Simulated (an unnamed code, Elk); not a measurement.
CuCl: functional and spin–orbit coupling in an all-electron code

```yaml
crystal:
  lattice:
    - [0.00000, 2.55590, 2.55590]
    - [2.55590, 0.00000, 2.55590]
    - [2.55590, 2.55590, 0.00000]
  atoms:
    - { symbol: Cu, position: [0.00000, 0.00000, 0.00000] }
    - { symbol: Cl, position: [0.50000, 0.50000, 0.50000] }
```

Atom numbers follow the list: Cu1, Cl2.

The cell is the one relaxed in the Materials Project (mp-571386), not relaxed further here; entries there can be hypothetical.

All numbers below come from DFT, PBE, all-electron APW+lo, Dirac cores, scalar-relativistic bands (Elk 11.2.3 with local patches).

The runs use a Γ-centred 8×8×8 k mesh, Fermi–Dirac smearing of 0.0136 eV, R·Kmax = 8 on the mean sphere radius, lmax = 10, no spin polarisation; Elk's stock basis has no local orbital for empty d or f shells, so empty levels can lie too high; the unnamed code's LAPW agrees with Elk's plain run of this crystal within 0.15 eV in the gap (where the two part, Elk's levels and gaps are left out).

Sphere radii are held at Cu 2.32, Cl 2.12 bohr in all runs.

```tsv
run	gap on the k mesh (eV)	sphere charge Cu1 (e)	sphere charge Cl2 (e)
base (PBE)	0.30	27.890	15.444
spin-orbit coupling on	0.27	27.890	15.444
functional PBEsol	0.20	27.890	15.414
```

Wall times with 2 atoms in the input: unnamed code, 7.1 s, on one thread (processor not recorded). The unnamed code was a development build.
